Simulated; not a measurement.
**How far is PAW off for MnAlGe?**

```
Mn Al Ge
1.0
     3.91400    0.00000    0.00000
     0.00000    3.91400    0.00000
     0.00000    0.00000    5.93300
Mn Al Ge
2 2 2
Direct
  0.00000 0.00000 0.00000
  0.50000 0.50000 0.00000
  0.50000 0.00000 0.72700
  0.00000 0.50000 0.27300
  0.50000 0.00000 0.28000
  0.00000 0.50000 0.72000
```

Atom numbers follow the list: Mn1, Mn2, Al3, Al4, Ge5, Ge6.

The cell is COD entry 9008318, as deposited and not checked against the literature; nothing was relaxed.

Other magnetic orders may lie lower; this is the state that the run reached.

Methods: DFT, PBE, PAW with the program's default frozen-core files, scalar-relativistic; DFT, PBE, all-electron LAPW, scalar-relativistic.

For PAW: a Γ-centred 7×7×5 k mesh, Fermi–Dirac smearing of 0.05 eV, cutoff 420 eV, spin-polarised from start moments Mn1 4, Mn2 4 μB. LAPW targets a basis error of 1 meV/atom. The runs share mesh, smearing and spin set-up. Plane-wave (PAW) pressures include the program's estimate of the Pulay term.

Stress and pressure are positive in compression.

Levels count from the Fermi level.

PAW results:

```
                              quantity     PAW
                        pressure (GPa)   -1.09
                       stress xx (GPa)   -0.35
                       stress zz (GPa)   -2.58
                force on Al3, z (eV/Å)  -0.892
                force on Ge5, z (eV/Å)   0.224
               moment of the cell (μB)   3.460
highest filled spin-up level at X (eV)  -0.927
  lowest empty spin-up level at X (eV)   1.073
highest filled spin-up level at R (eV)  -1.579
  lowest empty spin-up level at R (eV)   0.603
highest filled spin-up level at Z (eV)  -0.891
  lowest empty spin-up level at Z (eV)   0.453
```

Q: What does all-electron LAPW give for the same quantities?

A: 
| quantity | LAPW |
| --- | --- |
| pressure (GPa) | -1.06 |
| stress xx (GPa) | -0.33 |
| stress zz (GPa) | -2.52 |
| force on Al3, z (eV/Å) | -0.896 |
| force on Ge5, z (eV/Å) | 0.232 |
| moment of the cell (μB) | 3.459 |
| highest filled spin-up level at X (eV) | -0.933 |
| lowest empty spin-up level at X (eV) | 1.077 |
| highest filled spin-up level at R (eV) | -1.583 |
| lowest empty spin-up level at R (eV) | 0.601 |
| highest filled spin-up level at Z (eV) | -0.908 |
| lowest empty spin-up level at Z (eV) | 0.471 |

Cost: of two timed runs behind this (inputs of 6 atoms), the shorter took 35 s of wall time and the longer 58 s, on 2 threads (processor not recorded). The program was a development build.
